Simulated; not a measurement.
# HCl: a listed cell, distorted in several ways, part 2 of 2

How do energy, forces, pressure and gap of HCl change under moves of single atoms, further strains and shifts, swapped elements? Each case is one self-consistent run.

DFT PBE, scalar-relativistic, plane waves, PAW. Earlier steps stand in the parts before.

**5. Substitution of an element, cell strained: Cl → F, first probe**

The change: F takes all sites of Cl, and lengths are scaled by 0.797 as a first guess of the size; strain xx, yy, zz, yz, xz, xy = +2.6, +2.6, +2.6, +0.0, +0.0, +0.0 %.

File input.yaml:

```yaml
crystal:
  lattice:
    - [2.3821499549, -2.0664384072, 0.0]
    - [2.3821499549, 2.0664384072, 0.0]
    - [0.0, 0.0, 4.3946065949]
  atoms:
    - { symbol: H, position: [0.919, 0.081, 0.83] }
    - { symbol: H, position: [0.081, 0.919, 0.33] }
    - { symbol: F, position: [0.75, 0.25, 0.0] }
    - { symbol: F, position: [0.25, 0.75, 0.5] }
basis:
  ecutwfc: 420
kpoints:
  mp_grid: { grid: [6, 6, 4] }
hamiltonian:
  xc: pbe
scf:
  occupations: { method: gaussian, width: 0.1 }
output:
  forces: true
  stress: true
  eigenvalues: true
```

Command:

```bash
dft run input.yaml --threads 1 --pin off --max-ram 1331MiB --backend cpu --events-out ev --progress --plain --runs-dir out
```

The program printed, shortened:

```text
[...]
SCF converged after 6 iterations
Free energy (F): -1648.722694 eV
[...]
E sigma→0 (E₀):  -1648.722694 eV
Fermi energy:    -1.189678 eV
[...]
--- Forces (eV/Å), atoms counted from 1 ---
  atom   1  H      0.00000000     1.77593492     1.81651222
  atom   2  H      0.00000000    -1.77593492     1.81651222
  atom   3  F      0.00000000    -2.36175411    -1.81645710
  atom   4  F      0.00000000     2.36175411    -1.81645710
[...]
--- Stress (GPa, compression-positive) ---
       -0.022488       0.000000      -0.000000
        0.000000     -12.814893      -0.000000
       -0.000000      -0.000000     -12.507919
  P = ⅓ Tr σ = -8.4484 GPa (-84.484 kbar)
--- Band table (eV; the first three rows and the last of 39) ---
  k-point 0: bands = ["-25.0966", "-24.6463", "-8.6765", "-7.8889", "-4.8715", "-4.7248", "-4.6184", "-4.3410", "1.9617", "7.8223", "9.2367", "13.3074"]
[...]
```

Run time: 3 s. Hardware: 1 thread of an Arm CPU, shared host; peak memory 0.29 GiB.

**6. One element swapped, cell strained: Cl → F**

input.yaml, as its differences from that of step 5:

```diff
@@ -13,3 +13,3 @@
 kpoints:
-  mp_grid: { grid: [6, 6, 4] }
+  mp_grid: { grid: [8, 8, 6] }
 hamiltonian:
@@ -17,3 +17,3 @@
 scf:
-  occupations: { method: gaussian, width: 0.1 }
+  occupations: { method: gaussian, width: 0.02 }
 output:
```

Command:

```bash
dft run input.yaml --threads 1 --pin off --max-ram 1331MiB --backend cpu --events-out ev --progress --plain --runs-dir out
```

The program printed, shortened:

```text
Warning: RAYON_NUM_THREADS=1 ignored (pool sized by the plan → 1); use --threads N
[...]
Pseudopotentials: kind: paw
Pseudopotential: H, paw, valence charge 1, recommended cutoff 420 eV (normal), H.paw
Pseudopotential: F, paw, valence charge 7, recommended cutoff 420 eV (normal), F.paw
Functional definition: PBE
[...]
Crystal: 4 atoms, lattice volume = 43.265 Å³
Basis set: ecut = 420 eV, 843 PW (Γ), exchange–correlation on 48×48×60 points (8 copies of the dense FFT grid, shifted against one another)
Bands: 12, of which v1, the nominal top of the filled ones, is band 8 counted from 1 (7 counted from 0)
Symmetry: 4 space group operations
Space group: Cmc21 (ITA 36), of the structure as read, at distance tolerance 3.5e-5 Å
k-points: 84 of 384 (time reversal used)
[...]
SCF iter   1: F=—  HF=-1648.722165 eV  |F-HF|=—  |Δ(HF+E_count)|=         —  Δρ=3.64e-3  dr2=2.31e-3  ethr=1.77e-3  ⟨swp⟩=4.5  Hψ=5225  notcnv=0
[...]
SCF iter   6: F=-1648.722645 eV  HF=-1648.722645 eV  |F-HF|=6.37e-9  |Δ(HF+E_count)|=   1.21e-7  Δρ=9.02e-6  dr2=1.18e-8  ethr=6.25e-10  ⟨swp⟩=2.8  Hψ=4041  notcnv=0
[...]
SCF converged after 6 iterations
Free energy (F): -1648.722645 eV
[...]
E sigma→0 (E₀):  -1648.722645 eV
Fermi energy:    -1.189705 eV
[...]
--- Forces (eV/Å), atoms counted from 1 ---
  atom   1  H      0.00000000     1.77591039     1.81646941
  atom   2  H      0.00000000    -1.77591039     1.81646941
  atom   3  F      0.00000000    -2.36176560    -1.81641449
  atom   4  F      0.00000000     2.36176560    -1.81641449
[...]
--- Stress (GPa, compression-positive) ---
       -0.023827       0.000000      -0.000000
        0.000000     -12.819862      -0.000000
       -0.000000      -0.000000     -12.511936
  P = ⅓ Tr σ = -8.4519 GPa (-84.519 kbar)
--- Band table (eV; the first three rows and the last of 84) ---
  k-point 0: bands = ["-25.0966", "-24.6463", "-8.6765", "-7.8889", "-4.8715", "-4.7248", "-4.6184", "-4.3410", "1.9616", "7.8223", "9.2367", "13.3074"]
[...]
```

Run time: 6.1 s. Hardware: 1 thread of an Arm CPU, shared host; peak memory 0.33 GiB.

**7. A distortion of lower symmetry**

Against the listed cell: strain xx, yy, zz, yz, xz, xy = +1.4, +4.1, +4.7, +0.0, +0.0, -0.4 %; atoms moved by 0.06 Å root mean square, at most 0.07 Å.

File input.yaml:

```yaml
crystal:
  lattice:
    - [2.963608735, -2.64248603, 0.0]
    - [2.942184015, 2.61778803, 0.0]
    - [0.0, 0.0, 5.62397283]
  atoms:
    - { symbol: H, position: [0.909626403, 0.0964811283, 0.8330616082] }
    - { symbol: H, position: [0.090373597, 0.9035188717, 0.3330616082] }
    - { symbol: Cl, position: [0.7388437219, 0.2452983556, -0.0030616082] }
    - { symbol: Cl, position: [0.2611562781, 0.7547016444, 0.4969383918] }
basis:
  ecutwfc: 420
kpoints:
  mp_grid: { grid: [6, 6, 4] }
hamiltonian:
  xc: pbe
scf:
  occupations: { method: gaussian, width: 0.02 }
output:
  forces: true
  stress: true
  eigenvalues: true
```

Command:

```bash
dft run input.yaml --threads 1 --pin off --max-ram 1331MiB --backend cpu --events-out ev --progress --plain --runs-dir out
```

The program printed, shortened:

```text
Warning: RAYON_NUM_THREADS=1 ignored (pool sized by the plan → 1); use --threads N
[...]
Pseudopotentials: kind: paw
Pseudopotential: H, paw, valence charge 1, recommended cutoff 420 eV (normal), H.paw
Pseudopotential: Cl, paw, valence charge 7, recommended cutoff 420 eV (normal), Cl.paw
Functional definition: PBE
[...]
Crystal: 4 atoms, lattice volume = 87.356 Å³
Basis set: ecut = 420 eV, 1723 PW (Γ), exchange–correlation on 54×54×80 points (8 copies of the dense FFT grid, shifted against one another)
Bands: 12, of which v1, the nominal top of the filled ones, is band 8 counted from 1 (7 counted from 0)
Symmetry: 2 space group operations
Space group: P21 (ITA 4), of the structure as read, at distance tolerance 4.4e-5 Å
k-points: 60 of 144 (time reversal used)
[...]
SCF iter   1: F=—  HF=-2192.630209 eV  |F-HF|=—  |Δ(HF+E_count)|=         —  Δρ=1.31e-3  dr2=5.15e-4  ethr=1.77e-3  ⟨swp⟩=7.1  Hψ=5372  notcnv=0
[...]
SCF iter   6: F=-2192.628768 eV  HF=-2192.628768 eV  |F-HF|=9.95e-10  |Δ(HF+E_count)|=   1.58e-8  Δρ=1.76e-6  dr2=2.44e-9  ethr=2.44e-10  ⟨swp⟩=3.0  Hψ=2738  notcnv=0
[...]
SCF converged after 6 iterations
Free energy (F): -2192.628768 eV
[...]
E sigma→0 (E₀):  -2192.628768 eV
Fermi energy:    0.627953 eV
[...]
--- Forces (eV/Å), atoms counted from 1 ---
  atom   1  H      0.08300881    -1.11640301    -1.20942087
  atom   2  H     -0.08300881     1.11640301    -1.20942087
  atom   3  Cl    -0.06730262     1.02332600     1.20941169
  atom   4  Cl     0.06730262    -1.02332600     1.20941169
[...]
--- Stress (GPa, compression-positive) ---
        0.608382      -0.200714       0.000000
       -0.200713       3.506217       0.000000
        0.000000       0.000000       4.063510
  P = ⅓ Tr σ = 2.7260 GPa (27.260 kbar)
--- Band table (eV; the first three rows and the last of 60) ---
  k-point 0: bands = ["-16.3686", "-15.9741", "-6.8484", "-6.2505", "-2.7828", "-2.5840", "-2.5636", "-2.2196", "3.4755", "5.4919", "6.1473", "7.5165"]
[...]
```

Wall time 10 s (1 thread of an Arm CPU, shared host); peak memory 0.36 GiB.

Sizes of the forces (eV/Å): H1 1.65, H2 1.65, Cl3 1.59, Cl4 1.59.

**8. Substitution of an element, cell strained: Cl → Br, first probe**

The change: Br takes all sites of Cl, and lengths are scaled by 1.081 as a first guess of the size; strain xx, yy, zz, yz, xz, xy = +2.3, +2.3, +2.3, +0.0, +0.0, +0.0 %.

File input.yaml:

```yaml
crystal:
  lattice:
    - [3.2210214754, -2.7941324489, 0.0]
    - [3.2210214754, 2.7941324489, 0.0]
    - [0.0, 0.0, 5.9421625364]
  atoms:
    - { symbol: H, position: [0.919, 0.081, 0.83] }
    - { symbol: H, position: [0.081, 0.919, 0.33] }
    - { symbol: Br, position: [0.75, 0.25, 0.0] }
    - { symbol: Br, position: [0.25, 0.75, 0.5] }
basis:
  ecutwfc: 420
kpoints:
  mp_grid: { grid: [4, 4, 4] }
hamiltonian:
  xc: pbe
scf:
  occupations: { method: gaussian, width: 0.1 }
output:
  forces: true
  stress: true
  eigenvalues: true
```

Command:

```bash
dft run input.yaml --threads 1 --pin off --max-ram 1331MiB --backend cpu --events-out ev --progress --plain --runs-dir out
```

The program printed, shortened:

```text
[...]
SCF converged after 6 iterations
Free energy (F): -5598.980142 eV
[...]
E sigma→0 (E₀):  -5598.980142 eV
Fermi energy:    0.835137 eV
[...]
--- Forces (eV/Å), atoms counted from 1 ---
  atom   1  H      0.00000000    -1.12054173    -1.18566059
  atom   2  H     -0.00000000     1.12054173    -1.18566059
  atom   3  Br    -0.00000000     1.07892203     1.18565151
  atom   4  Br     0.00000000    -1.07892203     1.18565151
[...]
--- Stress (GPa, compression-positive) ---
        0.433219       0.000000      -0.000000
        0.000000       3.269568       0.000000
       -0.000000       0.000000       3.552947
  P = ⅓ Tr σ = 2.4186 GPa (24.186 kbar)
--- Band table (eV; the first three rows and the last of 21) ---
  k-point 0: bands = ["-15.5444", "-15.1928", "-6.1331", "-5.5478", "-2.0950", "-1.9039", "-1.8800", "-1.5456", "3.2159", "4.9565", "5.6585", "6.9519"]
[...]
```

Run time: 4.4 s. Hardware: 1 thread of an Arm CPU, shared host; peak memory 0.33 GiB.

**9. Substitution of an element, cell strained: Cl → Br**

input.yaml, as its differences from that of step 8:

```diff
@@ -13,3 +13,3 @@
 kpoints:
-  mp_grid: { grid: [4, 4, 4] }
+  mp_grid: { grid: [6, 6, 4] }
 hamiltonian:
@@ -17,3 +17,3 @@
 scf:
-  occupations: { method: gaussian, width: 0.1 }
+  occupations: { method: gaussian, width: 0.02 }
 output:
```

Command:

```bash
dft run input.yaml --threads 1 --pin off --max-ram 1331MiB --backend cpu --events-out ev --progress --plain --runs-dir out
```

The program printed, shortened:

```text
Warning: RAYON_NUM_THREADS=1 ignored (pool sized by the plan → 1); use --threads N
[...]
Pseudopotentials: kind: paw
Pseudopotential: H, paw, valence charge 1, recommended cutoff 420 eV (normal), H.paw
Pseudopotential: Br, paw, valence charge 7, recommended cutoff 420 eV (normal), Br.paw
Functional definition: PBE
[...]
Crystal: 4 atoms, lattice volume = 106.958 Å³
Basis set: ecut = 420 eV, 2073 PW (Γ), exchange–correlation on 60×60×80 points (8 copies of the dense FFT grid, shifted against one another)
Bands: 12, of which v1, the nominal top of the filled ones, is band 8 counted from 1 (7 counted from 0)
Symmetry: 4 space group operations
Space group: Cmc21 (ITA 36), of the structure as read, at distance tolerance 4.7e-5 Å
k-points: 39 of 144 (time reversal used)
[...]
SCF iter   1: F=—  HF=-5598.979537 eV  |F-HF|=—  |Δ(HF+E_count)|=         —  Δρ=1.07e-3  dr2=7.94e-4  ethr=1.77e-3  ⟨swp⟩=7.5  Hψ=3648  notcnv=0
[...]
SCF iter   6: F=-5598.980591 eV  HF=-5598.980591 eV  |F-HF|=1.00e-10  |Δ(HF+E_count)|=   3.34e-8  Δρ=1.32e-6  dr2=1.72e-9  ethr=2.53e-10  ⟨swp⟩=3.7  Hψ=2069  notcnv=0
[...]
SCF converged after 6 iterations
Free energy (F): -5598.980591 eV
[...]
E sigma→0 (E₀):  -5598.980591 eV
Fermi energy:    0.834875 eV
[...]
--- Forces (eV/Å), atoms counted from 1 ---
  atom   1  H      0.00000000    -1.12060824    -1.18587046
  atom   2  H     -0.00000000     1.12060824    -1.18587046
  atom   3  Br    -0.00000000     1.07905564     1.18586270
  atom   4  Br     0.00000000    -1.07905564     1.18586270
[...]
--- Stress (GPa, compression-positive) ---
        0.425566       0.000000      -0.000000
        0.000000       3.264447       0.000000
       -0.000000       0.000000       3.554376
  P = ⅓ Tr σ = 2.4148 GPa (24.148 kbar)
--- Band table (eV; the first three rows and the last of 39) ---
  k-point 0: bands = ["-15.5447", "-15.1932", "-6.1333", "-5.5481", "-2.0953", "-1.9042", "-1.8803", "-1.5459", "3.2157", "4.9563", "5.6583", "6.9517"]
[...]
```

Run time: 7.8 s. Hardware: 1 thread of an Arm CPU, shared host; peak memory 0.36 GiB.

**10. All points side by side**

This closing draws on all 2 parts.

| step | case | energy (meV/atom) | pressure (GPa) | largest force (eV/Å) | gap on the mesh (eV) |
| --- | --- | --- | --- | --- | --- |
| 2 | a distortion that keeps the symmetry | +0.0 | 5.7 | 3.24 | 6.08 |
| 3 | a single atom displaced | +7.2 | 5.8 | 4.46 | 5.93 |
| 4 | a single atom displaced | -35.2 | 4.1 | 1.95 | 5.90 |
| 6 | one element swapped, cell strained: Cl → F | n/a | -8.5 | 2.98 | 6.30 |
| 7 | a distortion of lower symmetry | -43.6 | 2.7 | 1.65 | 5.70 |
| 9 | substitution of an element, cell strained: Cl → Br | n/a | 2.4 | 1.63 | 4.76 |

Energies are counted from step 2, with the smearing taken to zero. Other atoms or functionals have another zero of energy (n/a). 

What this shows: Among the distorted cells of the listed formula and level the gap runs from 5.70 eV to 6.08 eV.

The gaps are Kohn-Sham values of a semilocal functional, not quasiparticle or optical gaps. Such gaps usually fall short of the measured ones.
